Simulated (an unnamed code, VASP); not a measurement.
**Two plane-wave programs on MgTe**

INCAR

```
ALGO     = Normal         # electronic algorithm
EDIFF    = 1E-6           # SCF threshold, eV
EDIFFG   = -0.005         # ionic threshold
ENCUT    = 600            # plane-wave cutoff, eV
GGA      = PS             # functional
IBRION   = 2              # ionic algorithm
ISIF     = 3              # what is computed and relaxed
ISMEAR   = -1             # smearing method
LASPH    = T              # aspherical terms in the spheres
LCHARG   = F              # write CHGCAR
LREAL    = F              # projectors in reciprocal space
LWAVE    = F              # write WAVECAR
NELM     = 100            # most SCF steps
NSW      = 60             # ionic steps
PREC     = Accurate       # precision mode
SIGMA    = 0.05           # smearing width, eV
```

KPOINTS

```
k-points
0
Gamma
  7 7 4
```

POSCAR

```
MgTe
1.0
    4.5200000000      0.0000000000      0.0000000000
   -2.2600000000      3.9144348251      0.0000000000
    0.0000000000      0.0000000000      7.3300000000
Te Mg
2 2
Direct
    0.6666666667      0.3333333333      0.8850000000
    0.3333333333      0.6666666667      0.3850000000
    0.6666666667      0.3333333333      0.5000000000
    0.3333333333      0.6666666667      0.0000000000
```

Contents of input.yaml:

```yaml
crystal:
  lattice:
    - [4.52, 0.0, 0.0]
    - [-2.26, 3.9144348251, 0.0]
    - [0.0, 0.0, 7.33]
  atoms:
    - { symbol: Te, position: [0.6666666667, 0.3333333333, 0.885] }
    - { symbol: Te, position: [0.3333333333, 0.6666666667, 0.385] }
    - { symbol: Mg, position: [0.6666666667, 0.3333333333, 0.5] }
    - { symbol: Mg, position: [0.3333333333, 0.6666666667, 0.0] }
hamiltonian:
  xc: pbesol
  pseudopotentials: { kind: paw }
kpoints:
  mp_grid: { grid: [7, 7, 4] }
scf:
  occupations: { method: fermi_dirac, width: 0.05 }
output:
  forces: true
  stress: true
  eigenvalues: true
relax:
  f_tol: 0.01
  max_steps: 40
  cell: { stress_tol: 0.05 }
```

Alike in both runs: task relaxation of cell and atoms; functional PBEsol; k mesh 7 × 7 × 4; occupations fermi-dirac, width 0.05 eV; no spin polarisation.

```csv
,VASP,unnamed code
version,VASP 6.6.1,unnamed code
potentials or method,"VASP PAW PBE potentials, release 64 (Te, Mg)",unnamed-code PAW
plane-wave cutoff (eV),600,420
valence electrons in the cell,16,52
```

VASP gave:

* gap on the k mesh at the Fermi level, each at its own relaxed structure (eV): 2.39
* relaxed volume (Å³/atom): 33.40
* relaxed cell length with the largest relative difference (Å): 7.414
* energy change over the relaxation (meV/atom): -7

Question: Estimate the unnamed code's values.

Answer: gap on the k mesh at the Fermi level, each at its own relaxed structure (eV): 2.38; relaxed volume (Å³/atom): 33.38; relaxed cell length with the largest relative difference (Å): 7.407; energy change over the relaxation (meV/atom): -7.

The two sets of potentials don't hold the same shells in valence.

Caveats: spin-orbit coupling is left out, which moves the levels of the heavy elements; the PAW data sets were made with another functional, which shifts forces and pressure a little (VASP); odd divisions of the mesh miss points on the zone boundary, where band edges often lie, so the gap on the mesh can be too wide (unnamed code); the plane-wave basis is chosen anew once the cell has moved, so the energies of steps on either side of that aren't comparable (unnamed code); the PAW data sets come from PBE, with cores solved anew for the run's functional, which leaves a small shift of forces and pressure (unnamed code). Zero-point motion and thermal expansion aren't in these numbers.

Run times:

|  | VASP | unnamed code |
| --- | --- | --- |
| wall time | not given | 27 s |
| run on | 1 core | 1 thread |
| processor | Intel Xeon Platinum 8259CL (Skylake/Cascade Lake) | Intel Xeon at 2.3 GHz |
| launch command | `mpirun -np 1 vasp_std > vasp.out` | `dft run input.yaml --threads 1 --pin off --max-ram 3584MiB --backend cpu --events-out ev --progress --plain --runs-dir out` |

Each run was timed once on a shared host, so it is rough. The unnamed code's time covers its whole relaxation, of 5 steps. The unnamed code was a development build.
